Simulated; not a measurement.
# Ga2O3: P on a O site, part 2 of 4

What does P on a O site do to the electrons of Ga2O3? The defect is relaxed in a supercell and its densities are compared with the perfect crystal's.

DFT PBE, scalar-relativistic, plane waves, PAW. Earlier steps stand in the parts before.

## (3) Relaxing the defect cell


The input, input.yaml:

```yaml
crystal:
  lattice:
    - [0.0, -6.0742, -1.0e-06]
    - [4.721011, 1.51855, 5.630009]
    - [-7.492989, 1.51855, 5.630009]
  atoms:
    - { symbol: Ga, position: [0.19865, 0.4878, 0.3068] }
    - { symbol: Ga, position: [0.44865, 0.9878, 0.8068] }
    - { symbol: Ga, position: [0.69865, 0.4878, 0.3068] }
    - { symbol: Ga, position: [0.9568476569, 0.987921515, 0.805699103], spin: 0.5 }
    - { symbol: Ga, position: [0.05135, 0.0122, 0.1932] }
    - { symbol: Ga, position: [0.30135, 0.5122, 0.6932] }
    - { symbol: Ga, position: [0.55135, 0.0122, 0.1932] }
    - { symbol: Ga, position: [0.80135, 0.5122, 0.6932] }
    - { symbol: Ga, position: [0.078505, 0.81567, 0.49835] }
    - { symbol: Ga, position: [0.3269307529, 0.3217370108, 0.9981594247], spin: 0.5 }
    - { symbol: Ga, position: [0.578505, 0.81567, 0.49835] }
    - { symbol: Ga, position: [0.8312114817, 0.3129885951, 0.9978635675], spin: 0.5 }
    - { symbol: Ga, position: [0.171495, 0.68433, 0.00165] }
    - { symbol: Ga, position: [0.421495, 0.18433, 0.50165] }
    - { symbol: Ga, position: [0.671495, 0.68433, 0.00165] }
    - { symbol: Ga, position: [0.921495, 0.18433, 0.50165] }
    - { symbol: P, position: [0.027644576, 0.216796836, 0.8895001943], spin: 0.5 }
    - { symbol: O, position: [0.525838565, 0.2177738521, 0.8869429555] }
    - { symbol: O, position: [0.27745, 0.7194, 0.3904] }
    - { symbol: O, position: [0.77745, 0.7194, 0.3904] }
    - { symbol: O, position: [0.2245248892, 0.279901452, 0.6052126638] }
    - { symbol: O, position: [0.7174833212, 0.2796452684, 0.6124703901] }
    - { symbol: O, position: [0.47255, 0.7806, 0.1096] }
    - { symbol: O, position: [0.97255, 0.7806, 0.1096] }
    - { symbol: O, position: [0.1363783631, 0.4587467951, 0.1082199028] }
    - { symbol: O, position: [0.3908, 0.9549, 0.6083] }
    - { symbol: O, position: [0.6408, 0.4549, 0.1083] }
    - { symbol: O, position: [0.8891049353, 0.9526947628, 0.6103168291] }
    - { symbol: O, position: [0.1092, 0.0451, 0.3917] }
    - { symbol: O, position: [0.354815688, 0.5411594233, 0.8989342094] }
    - { symbol: O, position: [0.6092, 0.0451, 0.3917] }
    - { symbol: O, position: [0.8624966968, 0.5402531117, 0.8916369949] }
    - { symbol: O, position: [0.06415, 0.6242, 0.6324] }
    - { symbol: O, position: [0.56415, 0.6242, 0.6324] }
    - { symbol: O, position: [0.3094211561, 0.1251791405, 0.1337854413] }
    - { symbol: O, position: [0.8157273827, 0.1250153297, 0.1318434227] }
    - { symbol: O, position: [0.1770197504, 0.8754816224, 0.8699358019] }
    - { symbol: O, position: [0.68059705, 0.8722242005, 0.8668125794] }
    - { symbol: O, position: [0.43585, 0.3758, 0.3676] }
    - { symbol: O, position: [0.93585, 0.3758, 0.3676] }
magnetization:
  spin_polarized: true
basis:
  ecutwfc: 420
  fft_grid_basis: typed
kpoints:
  mp_grid: { grid: [2, 2, 1] }
hamiltonian:
  xc: pbe
  pseudopotentials: { kind: paw }
scf:
  occupations: { method: gaussian, width: 0.05 }
output:
  forces: true
  stress: false
  eigenvalues: false
  bader: false
  write_density: false
  volumetric_format: npy
  populations: true
relax:
  adjacent_minimum: "off"
  max_steps: 25
  f_tol: 0.05
```

Started as:

```
> dft run input.yaml --threads 4 --pin off --max-ram 10240MiB --backend cpu --events-out ev --progress --plain --runs-dir out
```

The program printed:

```text
settings of this run that can trade accuracy for cost: output.eigenvalues: false. Do not mix this run's numbers with those of runs without the same settings; the input reference describes each key
Warning: RAYON_NUM_THREADS=4 ignored (pool sized by the plan → 4); use --threads N
Engine: dft, x86_64-unknown-linux-gnu
Pseudopotentials: kind: paw
Pseudopotential: Ga, paw, valence charge 13, recommended cutoff 420 eV (normal), Ga.paw
Pseudopotential: P, paw, valence charge 5, recommended cutoff 420 eV (normal), P.paw
Pseudopotential: O, paw, valence charge 6, recommended cutoff 420 eV (normal), O.paw
Functional definition: PBE
  parameter kappa = 0.804
  parameter beta = 0.06672455060314922
  exchange = pbe_x(kappa = kappa, mu = beta*pi^2/3)
  correlation = pbe_c(beta = beta)
Crystal: 40 atoms, lattice volume = 417.692 Å³
Basis set: ecut = 420 eV, 8183 PW (Γ), exchange–correlation on 90×108×128 points (8 copies of the dense FFT grid, shifted against one another)
Bands: 217, of which v1, the nominal top of the filled ones, is band 176 counted from 1 (175 counted from 0)
Symmetry: 1 space group operations
Space group: P1 (ITA 1), of the structure as read, at distance tolerance 7.5e-5 Å
Magnetic group: BNS 1.1 (UNI 1), of the structure as read, at distance tolerance 7.5e-5 Å
k-points: 4
Non-local potential: Ga, projectors of the file, l = 0: 2, l = 1: 2, l = 2: 3, l = 3: 1
Non-local potential: P, projectors of the file, l = 0: 2, l = 1: 2, l = 2: 2
Non-local potential: O, projectors of the file, l = 0: 2, l = 1: 2, l = 2: 1
PAW form: soft (Blöchl's): semilocal exchange-correlation on the pseudo side does not see the compensation charge
PAW one-centre angular grid: Ga, 590 points (default); XC on 64 Gauss nodes
PAW one-centre angular grid: P, 110 points (default); XC on 64 Gauss nodes
PAW one-centre angular grid: O, 110 points (default); XC on 64 Gauss nodes
Initial density: superposition of atomic densities (chi_scale 0.1, normalization cell, long waves kept (reshape's long-wave potential 0.58 eV rms))
Starting moments: Σ|m| = 2 μB on 4 of 40 sites
Initial wavefunctions: pseudopotential atomic-orbital guess
Functional: x = pbe(κ = 0.804, μ = 0.2195149727645171), c = pbe(β = 0.06672455060314922)
SCF iter   1: F=—  HF=-74351.912033 eV  |F-HF|=—  |Δ(HF+E_count)|=         —  Δρ=6.49e-2 (↑5.18e-2 ↓6.49e-2)  dr2=4.42e1  dr2_m=1.64e0  M=0.037 μB ∫|m|=0.159 μB  β_m=0.30  ethr=3.10e-3  ⟨swp⟩=6.0  Hψ=6634  notcnv=0  defer=56
preconditioner: auto → Resta (q_TF=auto, 2.650 Å⁻¹)  ε∞=4.3  [insulator: Δε(μ)=0.146 eV  Ē_g=18.647 eV  σ=0.050 eV  W_gap=0.57  n_scr=128 (ndim 8)  ℏωp=34.0 eV  f_vac=0.000  D(μ)=17.34/eV (n_scr^D=154)  ε∞_Penn≈4.3]
spin=Collinear: Resta preconditioning applied to the charge; magnetization (m = ρ↑ − ρ↓) channel mixes plain (no charge-response kernel on spin).
SCF iter   2: F=—  HF=-74344.123510 eV  |F-HF|=—  |Δ(HF+E_count)|=    7.79e0  Δρ=4.23e-2 (↑3.49e-2 ↓4.23e-2)  dr2=1.56e1  dr2_m=7.98e-1  M=0.694 μB ∫|m|=0.712 μB  β_m=0.30  ethr=3.10e-3  ⟨swp⟩=2.9  Hψ=3282  notcnv=0  defer=290
SCF iter   3: F=—  HF=-74339.766216 eV  |F-HF|=—  |Δ(HF+E_count)|=    4.36e0  Δρ=1.88e-2 (↑1.53e-2 ↓1.88e-2)  dr2=2.11e0  dr2_m=4.05e-1  M=0.849 μB ∫|m|=0.866 μB  β_m=0.30  ethr=3.10e-3  ⟨swp⟩=3.2  Hψ=3479  notcnv=0  defer=285
SCF iter   4: F=—  HF=-74339.225171 eV  |F-HF|=—  |Δ(HF+E_count)|=   5.41e-1  Δρ=1.06e-2 (↑9.55e-3 ↓1.06e-2)  dr2=4.61e-1  dr2_m=2.17e-1  M=0.993 μB ∫|m|=1.012 μB  β_m=0.30  ethr=6.00e-4  ⟨swp⟩=3.1  Hψ=2183  notcnv=0  defer=282
SCF iter   5: F=—  HF=-74339.253850 eV  |F-HF|=—  |Δ(HF+E_count)|=   2.87e-2  Δρ=6.23e-3 (↑6.23e-3 ↓5.93e-3)  dr2=9.36e-2  dr2_m=1.13e-1  M=1.000 μB ∫|m|=1.029 μB  β_m=0.30  ethr=1.31e-4  ⟨swp⟩=3.2  Hψ=2911  notcnv=0  defer=280
SCF iter   6: F=—  HF=-74339.303989 eV  |F-HF|=—  |Δ(HF+E_count)|=   5.01e-2  Δρ=4.47e-3 (↑4.47e-3 ↓3.93e-3)  dr2=2.68e-2  dr2_m=5.85e-2  M=1.000 μB ∫|m|=1.039 μB  β_m=0.30  ethr=2.67e-5  ⟨swp⟩=2.4  Hψ=2841  notcnv=0  defer=282
SCF iter   7: F=—  HF=-74339.327397 eV  |F-HF|=—  |Δ(HF+E_count)|=   2.34e-2  Δρ=3.06e-3 (↑3.06e-3 ↓2.68e-3)  dr2=4.42e-3  dr2_m=3.03e-2  M=1.000 μB ∫|m|=1.049 μB  β_m=0.30  ethr=7.63e-6  ⟨swp⟩=2.2  Hψ=2973  notcnv=0  defer=282
Mixer restart at iter 7: flushing history
spin-set hold released at iteration 7 (site moments contracting): the magnetisation degrees of freedom join the quasi-Newton model from the next iteration; the mixer history was flushed
SCF iter   8: F=—  HF=-74339.336697 eV  |F-HF|=—  |Δ(HF+E_count)|=   9.30e-3  Δρ=2.17e-3 (↑2.17e-3 ↓1.98e-3)  dr2=2.14e-3  dr2_m=1.59e-2  M=1.000 μB ∫|m|=1.058 μB  β_m=0.65  ethr=1.26e-6  ⟨swp⟩=2.6  Hψ=2718  notcnv=0  defer=284
SCF iter   9: F=—  HF=-74339.352178 eV  |F-HF|=—  |Δ(HF+E_count)|=   1.55e-2  Δρ=2.96e-4 (↑2.27e-4 ↓2.96e-4)  dr2=6.45e-4  dr2_m=1.20e-4  M=1.000 μB ∫|m|=1.087 μB  β_m=0.63  ethr=6.09e-7  ⟨swp⟩=3.5  Hψ=3779  notcnv=0  defer=284
SCF iter  10: F=—  HF=-74339.352364 eV  |F-HF|=—  |Δ(HF+E_count)|=   1.86e-4  Δρ=1.48e-4 (↑1.05e-4 ↓1.48e-4)  dr2=1.51e-4  dr2_m=3.60e-5  M=1.000 μB ∫|m|=1.090 μB  β_m=0.78  ethr=1.84e-7  ⟨swp⟩=2.0  Hψ=2855  notcnv=0  defer=284
SCF iter  11: F=—  HF=-74339.352502 eV  |F-HF|=—  |Δ(HF+E_count)|=   1.38e-4  Δρ=5.06e-5 (↑3.35e-5 ↓5.06e-5)  dr2=2.63e-5  dr2_m=3.50e-6  M=1.000 μB ∫|m|=1.092 μB  β_m=0.89  ethr=4.30e-8  ⟨swp⟩=2.5  Hψ=2687  notcnv=0  defer=284
SCF iter  12: F=-74339.352516 eV  HF=-74339.352521 eV  |F-HF|=4.22e-6  |Δ(HF+E_count)|=   1.90e-5  Δρ=1.84e-5 (↑1.78e-5 ↓1.84e-5)  dr2=3.73e-6  dr2_m=3.87e-8  M=1.000 μB ∫|m|=1.093 μB  ethr=7.48e-9  ⟨swp⟩=4.4  Hψ=4604  notcnv=0
SCF 1 converged in 12 iterations: F = -74339.352516 eV  dr2 = 3.73e-6
relax step   1: F+E_penalty+E_count = -74339.35251647 eV  Δ(F+E_penalty+E_count) = +0.000e0 eV  max|allowed force component| = 1.114e1 eV/Å  Δτ_max = 0.0000 Å  (12 SCF iters, dr2 threshold 6.25e-5 eV, accepted)
[... from here on, the SCF cycles and remarks between the steps are left out ...]
relax step   2: F+E_penalty+E_count = -74342.87009949 eV  Δ(F+E_penalty+E_count) = -3.518e0 eV  max|allowed force component| = 2.812e0 eV/Å  Δτ_max = 0.1947 Å  (6 SCF iters, dr2 threshold 1.00e-4 eV, accepted)
relax step   3: F+E_penalty+E_count = -74343.61722769 eV  Δ(F+E_penalty+E_count) = -7.471e-1 eV  max|allowed force component| = 1.793e0 eV/Å  Δτ_max = 0.2000 Å  (13 SCF iters, dr2 threshold 1.00e-4 eV, accepted)
relax step   4: F+E_penalty+E_count = -74343.98314453 eV  Δ(F+E_penalty+E_count) = -3.659e-1 eV  max|allowed force component| = 4.935e-1 eV/Å  Δτ_max = 0.1980 Å  (7 SCF iters, dr2 threshold 1.00e-4 eV, accepted)
relax step   5: F+E_penalty+E_count = -74344.00475430 eV  Δ(F+E_penalty+E_count) = -2.161e-2 eV  max|allowed force component| = 4.730e-1 eV/Å  Δτ_max = 0.1767 Å  (8 SCF iters, dr2 threshold 1.84e-5 eV, accepted)
relax step   6: F+E_penalty+E_count = -74344.04470318 eV  Δ(F+E_penalty+E_count) = -3.995e-2 eV  max|allowed force component| = 1.616e-1 eV/Å  Δτ_max = 0.0632 Å  (6 SCF iters, dr2 threshold 1.69e-5 eV, accepted)
relax step   7: F+E_penalty+E_count = -74344.05322768 eV  Δ(F+E_penalty+E_count) = -8.524e-3 eV  max|allowed force component| = 6.032e-2 eV/Å  Δτ_max = 0.0186 Å  (6 SCF iters, dr2 threshold 3.05e-6 eV, accepted)
relax step   8: F+E_penalty+E_count = -74344.05338091 eV  Δ(F+E_penalty+E_count) = -1.532e-4 eV  max|allowed force component| = 7.645e-2 eV/Å  Δτ_max = 0.0296 Å  (8 SCF iters, accepted)
relax step   9: F+E_penalty+E_count = -74344.05506519 eV  Δ(F+E_penalty+E_count) = -1.684e-3 eV  max|allowed force component| = 6.019e-2 eV/Å  Δτ_max = 0.0178 Å  (7 SCF iters, accepted)
relax step  10: F+E_penalty+E_count = -74344.05536694 eV  Δ(F+E_penalty+E_count) = -3.017e-4 eV  max|allowed force component| = 2.719e-2 eV/Å  Δτ_max = 0.0059 Å  (7 SCF iters, accepted)
SCF converged after 7 iterations
Magnetization: 0.0000 μB (175.5000 up, 175.5000 down)
Absolute magnetization: 0.0000 μB (∫|ρ↑−ρ↓|, with the PAW one-centre terms)
Spin contamination: 0.0000 ħ² per cell (⟨S²⟩ above its minimum at these occupations)
Per-site moments (μB) at R_I (Å): [(4.812114161250422e-9, 0.7496172681531992), (-9.476148601887703e-9, 0.7584969677723351), (-5.46420164927814e-9, 0.7452997248891373), (5.8985889724267616e-9, 0.7531931938495557), (2.2708311048425627e-9, 0.7508717850344596), (2.0091496605657655e-9, 0.7643174686855834), (2.5375974236671875e-9, 0.7501383459248278), (7.418719900634731e-10, 0.7650173253467228), (2.3756753366741158e-9, 0.7908158820506255), (-3.129269562721792e-8, 0.7897052508108414), (3.04705866939688e-9, 0.7943899481697828), (-7.568628606243145e-9, 0.7910584684823179), (5.488902110164927e-9, 0.7885674313453154), (7.075940509692233e-9, 0.7873578240134954), (-6.440832843369991e-9, 0.7880205801518754), (7.454831674272869e-9, 0.7959381449288929), (1.1915874756384393e-7, 0.9107817374733956), (6.126557611439494e-7, 0.7625167608715021), (1.0936866629185792e-9, 0.7496172681531992), (1.801869459180528e-9, 0.7452997248891373), (-9.910951229120885e-8, 0.770028884150188), (-1.330805637396746e-7, 0.7658335455889983), (-4.935632036730766e-9, 0.7501383459248278), (1.4576948738069783e-10, 0.7508717850344596), (-3.081991415416942e-7, 0.7665813098559927), (1.2554251284570736e-8, 0.7680042838839922), (2.7889270661796003e-7, 0.7719524288544886), (-1.339114236926172e-7, 0.7684643884004542), (4.325639937701994e-9, 0.7624074827528013), (-2.6769235062971525e-8, 0.7812312337760711), (-6.956875727129522e-9, 0.7602713286024609), (9.827963492712138e-8, 0.781468427657356), (1.0105303676847257e-8, 0.7643174686855834), (-4.1654142642893003e-10, 0.7670892849934361), (-1.0865227199683633e-7, 0.7589715991248754), (-6.262684009358363e-8, 0.7584963308662285), (-1.5664639157840807e-7, 0.7544453190335805), (-7.481767336559371e-8, 0.7531931938495557), (9.611182173803232e-9, 0.7515767857677956), (2.5742198304997866e-11, 0.7540415220802708)]
Free energy (F): -74344.055367 eV
Harris-Foulkes:  -74344.055367 eV  (|F-HF|=1.86e-9)
Internal energy: -74344.055264 eV  (E = F + TS)
E sigma→0 (E₀):  -74344.055316 eV
Entropy (-TS):   -0.000103 eV (-0.003 meV/atom)
Fermi energy:    9.943510 eV
--- Per-component energies (eV) ---
  E_band       = -233.515108
  E_kinetic    = 5998.678308
  E_local      = -36116.812147  (includes V_loc(G=0)·N_el)
  E_nonlocal   = 8068.807647
  E_hartree    = 16304.154372
  E_xc         = -2847.509194
  E_vxc        = -3140.471061  (∫ρ·V_xc dr)
  E_paw        = -36174.121752  (= ΣΔE_a)
  E_vpaw       = -7652.077736  (= ΣTr[D̂ρ^β])
  E_aug_tail   = 0.054988  (compensation charges beyond the density's cutoff)
  E_ewald      = -29577.307486
  E_smearing   = -0.000103  (= −TS)
  E_closure    = 0.000000  (closes the sum)
  Σ components = -74344.055367   (vs F -74344.055367, Δ=0.00e0)
--- Forces (eV/Å), atoms counted from 1 ---
  atom   1  Ga    -0.00598478    -0.00031892    -0.00234132
  atom   2  Ga     0.00257347     0.00247041     0.01301888
  atom   3  Ga     0.00768457     0.00047911    -0.00350531
  atom   4  Ga    -0.00507629    -0.00142865     0.00451807
  atom   5  Ga     0.00704126    -0.00154714    -0.00142110
  atom   6  Ga    -0.01199416    -0.00142452     0.00468970
  atom   7  Ga     0.00517503    -0.00126682    -0.00047112
  atom   8  Ga    -0.00875182     0.00122019     0.00699909
  atom   9  Ga    -0.00183933     0.00260807     0.00060438
  atom  10  Ga     0.00791704    -0.02391668    -0.00733870
  atom  11  Ga    -0.00159834     0.00335121    -0.00008118
  atom  12  Ga     0.00929651     0.02718526    -0.01370549
  atom  13  Ga     0.00778223     0.00278382    -0.00282284
  atom  14  Ga     0.00002423     0.00103071    -0.00711471
  atom  15  Ga    -0.00303563    -0.00626804    -0.00622349
  atom  16  Ga     0.00487278    -0.00078954    -0.00957186
  atom  17  P     -0.01686971     0.00388973     0.00848010
  atom  18  O      0.00101509     0.00256415     0.00657147
  atom  19  O      0.00145137    -0.00091850    -0.00506708
  atom  20  O     -0.00100994     0.00075323     0.00449305
  atom  21  O     -0.00005084     0.00297334    -0.00063282
  atom  22  O     -0.00064965    -0.00422279     0.00400027
  atom  23  O     -0.00155805     0.00295302     0.00340309
  atom  24  O     -0.00028899     0.00156942    -0.00059267
  atom  25  O      0.00579778    -0.00041237     0.00109746
  atom  26  O      0.00238034    -0.00104579    -0.00008588
  atom  27  O      0.00240000    -0.00174891    -0.01225344
  atom  28  O      0.00301274    -0.00208540     0.00968965
  atom  29  O     -0.00506857    -0.00063438     0.00512964
  atom  30  O      0.00631312    -0.00612708     0.00141043
  atom  31  O      0.00316566    -0.00176942     0.00300144
  atom  32  O      0.00724445     0.00421327     0.00186720
  atom  33  O      0.00254084    -0.00386700    -0.00505980
  atom  34  O     -0.00364318    -0.00413634    -0.00119616
  atom  35  O      0.00058996    -0.00066607    -0.00076400
  atom  36  O     -0.00408897    -0.00627454    -0.00391738
  atom  37  O     -0.00352693     0.00418786     0.00063616
  atom  38  O     -0.00735125     0.00011578     0.00234381
  atom  39  O     -0.00345582     0.00468475     0.00215909
  atom  40  O     -0.00240410     0.00182723     0.00008283
  max |Σ_I F_I| component: 3.21e-5 eV/Å
--- Relaxed structure (10 steps of the walk, 10 accepted, 0 SCFs on fresh bases) ---
  F+E_penalty+E_count = -74344.05536694 eV   max|allowed force component| = 2.719e-2 eV/Å
  atoms:
    - { symbol: Ga, position: [0.20087410689488702, 0.48763433685640295, 0.31477153946106107] }
    - { symbol: Ga, position: [0.4493218384037012, 0.9949546828051421, 0.8065898233824311] }
    - { symbol: Ga, position: [0.7004783456716138, 0.4846145147932307, 0.31294699875829807] }
    - { symbol: Ga, position: [0.9412096748403849, 0.959998523062283, 0.7982740272474925] }
    - { symbol: Ga, position: [0.04964286459540928, 0.012430606800768157, 0.1939268350614169] }
    - { symbol: Ga, position: [0.29734160186302955, 0.5079585077967542, 0.699090868163809] }
    - { symbol: Ga, position: [0.5500099049957563, 0.009410369235499622, 0.19604885448705395] }
    - { symbol: Ga, position: [0.803917644086106, 0.5046831057670901, 0.6986908946991104] }
    - { symbol: Ga, position: [0.07586189201641574, 0.8105906700450114, 0.4963479909027803] }
    - { symbol: Ga, position: [0.3398742239461663, 0.3266170374386299, 1.0126324225669583] }
    - { symbol: Ga, position: [0.5772273830598746, 0.8082379664040175, 0.49929417959016487] }
    - { symbol: Ga, position: [0.8293160054886275, 0.32632336763000314, 1.0112435932431039] }
    - { symbol: Ga, position: [0.1740263974693491, 0.6870896062801459, 0.007808607340060947] }
    - { symbol: Ga, position: [0.4174382826493662, 0.17604204942091253, 0.4967933936275106] }
    - { symbol: Ga, position: [0.672902060557516, 0.6919059713477141, 0.006548733545919949] }
    - { symbol: Ga, position: [0.9197680437517215, 0.17832229319088433, 0.502217124441495] }
    - { symbol: P, position: [0.022289869231319148, 0.2600266759541204, 0.8290894693185861] }
    - { symbol: O, position: [0.5277469143389444, 0.23134587355460867, 0.8847157487377484] }
    - { symbol: O, position: [0.2784180614951031, 0.7214403643080104, 0.3885519124817558] }
    - { symbol: O, position: [0.7747487985218444, 0.7183698387658299, 0.38336771288210686] }
    - { symbol: O, position: [0.2267805292563296, 0.27967564732050093, 0.6018679284300447] }
    - { symbol: O, position: [0.7122333559335577, 0.27685945164949627, 0.6032337673008891] }
    - { symbol: O, position: [0.47364810626627846, 0.7759963093173741, 0.12101259920827839] }
    - { symbol: O, position: [0.9734011487021259, 0.7787840591620732, 0.11882744816289134] }
    - { symbol: O, position: [0.1421326788207723, 0.459130084806861, 0.11656023094974079] }
    - { symbol: O, position: [0.3889439264446674, 0.9504539366469659, 0.6091550776598791] }
    - { symbol: O, position: [0.6423820825207418, 0.45297528828372086, 0.11349329840567518] }
    - { symbol: O, position: [0.8835609214856781, 0.9384012202964525, 0.5993277493554456] }
    - { symbol: O, position: [0.10764284987372891, 0.042057463845339704, 0.3909991817811429] }
    - { symbol: O, position: [0.3722301120368971, 0.5592105160626111, 0.899130363830799] }
    - { symbol: O, position: [0.6080953573330999, 0.04168168687621279, 0.39241945859218186] }
    - { symbol: O, position: [0.8566163758978363, 0.5641029449932216, 0.8977346203786283] }
    - { symbol: O, position: [0.06177642296017316, 0.6226558667793056, 0.6305940182065792] }
    - { symbol: O, position: [0.5627424075944909, 0.6172437229978747, 0.6338865171183631] }
    - { symbol: O, position: [0.3122470629371457, 0.12081893891686174, 0.12954226801288568] }
    - { symbol: O, position: [0.8106909373408154, 0.12324002500436185, 0.1315455955371517] }
    - { symbol: O, position: [0.1926482920029016, 0.8715486276539924, 0.8715378852580101] }
    - { symbol: O, position: [0.6817338424066662, 0.8787279616541477, 0.872423116214913] }
    - { symbol: O, position: [0.4331361029836275, 0.36770714974787494, 0.36308087178149806] }
    - { symbol: O, position: [0.9353258386253306, 0.3691116519276925, 0.3685107542761401] }
--- Löwdin populations: 40 sites ---
  site symbol       q [e]    m [muB]
     0     Ga     11.9514     0.0000
     1     Ga     11.9464    -0.0000
     2     Ga     11.9505    -0.0000
     3     Ga     12.1918     0.0000
     4     Ga     11.9478     0.0000
     5     Ga     12.0121    -0.0000
     6     Ga     11.9496     0.0000
     7     Ga     12.0232    -0.0000
     8     Ga     11.9744     0.0000
     9     Ga     12.1418    -0.0000
    10     Ga     11.9724     0.0000
    11     Ga     12.1485    -0.0000
    12     Ga     11.9784     0.0000
    13     Ga     11.9802     0.0000
    14     Ga     11.9794    -0.0000
    15     Ga     11.9806     0.0000
    16      P      4.9292     0.0000
    17      O      6.6200     0.0000
    18      O      6.6516     0.0000
    19      O      6.6589     0.0000
    20      O      6.6558    -0.0000
    21      O      6.6518    -0.0000
    22      O      6.6547    -0.0000
    23      O      6.6567     0.0000
    24      O      6.6351    -0.0000
    25      O      6.6400     0.0000
    26      O      6.6254     0.0000
    27      O      6.6315    -0.0000
    28      O      6.6350     0.0000
    29      O      6.6290    -0.0000
    30      O      6.6352    -0.0000
    31      O      6.6354     0.0000
    32      O      6.6564     0.0000
    33      O      6.6527    -0.0000
    34      O      6.6500    -0.0000
    35      O      6.6514    -0.0000
    36      O      6.6440    -0.0000
    37      O      6.6469    -0.0000
    38      O      6.6546     0.0000
    39      O      6.6511     0.0000
  spilling = 0.003188 (of n_electrons = 351.000000)
settings of this run that can trade accuracy for cost: output.eigenvalues: false. Do not mix this run's numbers with those of runs without the same settings; the input reference describes each key
```

It took 1.9 min on 4 threads of Intel Xeon Platinum 8259CL at 2.50GHz (Skylake/Cascade Lake), shared host; peak memory 2.1 GiB.

```
step  energy from step 1 (eV)  largest force component (eV/Å)
   1                    0.000                          11.138
   2                   -3.518                           2.812
   3                   -4.265                           1.793
   4                   -4.631                           0.493
   5                   -4.652                           0.473
   6                   -4.692                           0.162
   7                   -4.701                           0.060
   8                   -4.701                           0.076
   9                   -4.703                           0.060
  10                   -4.703                           0.027
```

[end of part 2 of 4]
